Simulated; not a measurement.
Here is a calculation.

File input.yaml:

```yaml
crystal:
  lattice:
    - [4.155481, 0.0, 0.0]
    - [0.0, 4.155481, 0.0]
    - [0.0, 0.0, 4.155481]
  atoms:
    - { symbol: Pb, position: [0.0, 0.0, 0.0] }
    - { symbol: Hf, position: [0.5, 0.5, 0.5] }
    - { symbol: O, position: [0.5, 0.5, 0.0] }
    - { symbol: O, position: [0.5, 0.0, 0.5] }
    - { symbol: O, position: [0.0, 0.5, 0.5] }
hamiltonian:
  xc: r2scan
  pseudopotentials: { kind: paw }
kpoints:
  mp_grid: { grid: [7, 7, 7] }
scf:
  occupations: { method: fermi_dirac, width: 0.05 }
output:
  forces: true
  stress: true
  eigenvalues: true
  write_density: true
  write_potential: true
  elf: true
  volumetric_format: npy
relax:
  f_tol: 0.01
  max_steps: 40
  cell: { stress_tol: 0.05 }
```

Potentials or basis: built-in PAW.

Command:

```sh
$ dft run input.yaml --threads 2 --pin off --max-ram 5632MiB --backend cpu --events-out ev --progress --plain --runs-dir out
```

Q: Predict the band gap on the k mesh.

A: 3.23 eV, indirect (least direct gap 3.27 eV).

Q: Estimate the relaxed volume.

A: 14.11 Å³/atom.

Final structure:
```
Pb Hf O
1.0
     4.13232    0.00000    0.00000
     0.00000    4.13232    0.00000
     0.00000    0.00000    4.13232
Pb Hf O
1 1 3
Direct
  0.00000 0.00000 0.00000
  0.50000 0.50000 0.50000
  0.50000 0.50000 0.00000
  0.50000 0.00000 0.50000
  0.00000 0.50000 0.50000
```

Caveat: odd divisions of the mesh miss points on the zone boundary, where band edges often lie, so the gap on the mesh can be too wide; the plane-wave basis is chosen anew once the cell has moved, so the energies of steps on either side of that aren't comparable; spin-orbit coupling is left out, which as a rule narrows the gap of such compounds by several tenths of an eV; the PAW data sets come from PBE, with cores solved anew for the run's functional, which leaves a small shift of forces and pressure. A k mesh can miss the band edges.
